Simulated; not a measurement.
**NbRh: one input, then a changed one**

The geometry is COD entry 2310202, unchecked; take it as a test cell.

First run: DFT, PBE, all-electron LAPW, non-relativistic.

Command: `dft run input.yaml --threads 1 --pin off --max-ram 2048MiB --backend cpu --events-out ev --progress --plain --runs-dir out` The run took 74 s on 1 thread of Arm Neoverse V1, with other jobs on the host, peak memory 0.76 GiB.

```yaml
crystal:
  lattice:
    - [2.842, 0.0, 0.0]
    - [0.0, 2.842, 0.0]
    - [0.0, 0.0, 3.809]
  atoms:
    - { symbol: Nb, position: [0.0, 0.0, 0.0] }
    - { symbol: Rh, position: [0.5, 0.5, 0.5] }
kpoints:
  mp_grid: { grid: [14, 14, 11] }
  band_path:
    path:
      - [0.0, 0.0, 0.0]
      - [0.0, 0.5, 0.0]
      - [0.5, 0.5, 0.0]
      - [0.0, 0.0, 0.0]
      - [0.0, 0.0, 0.5]
      - [0.0, 0.5, 0.5]
      - [0.5, 0.5, 0.5]
      - [0.0, 0.0, 0.5]
      - [0.0, 0.5, 0.0]
    npoints: 5
scf:
  occupations: { method: fermi_dirac, width: 0.05 }
hamiltonian:
  xc: pbe
  pseudopotentials:
    kind: all_electron
    lapw: { basis_error: 0.001 }
    relativity: none
output:
  forces: true
  stress: true
  eigenvalues: true
```

Result: converged; pressure 12.40 GPa; no gap on the k mesh; 10 SCF iterations.

The input is then changed:

```diff
@@ -8,5 +8,5 @@
     - { symbol: Rh, position: [0.5, 0.5, 0.5] }
 kpoints:
-  mp_grid: { grid: [14, 14, 11] }
+  mp_grid: { grid: [9, 9, 7] }
   band_path:
     path:
```

(1) What does the second run give?

Results:

(1) It converged; energy at zero smearing -5.7 meV/atom from the first run; pressure 12.13 GPa; no gap on the k mesh; 10 SCF iterations.
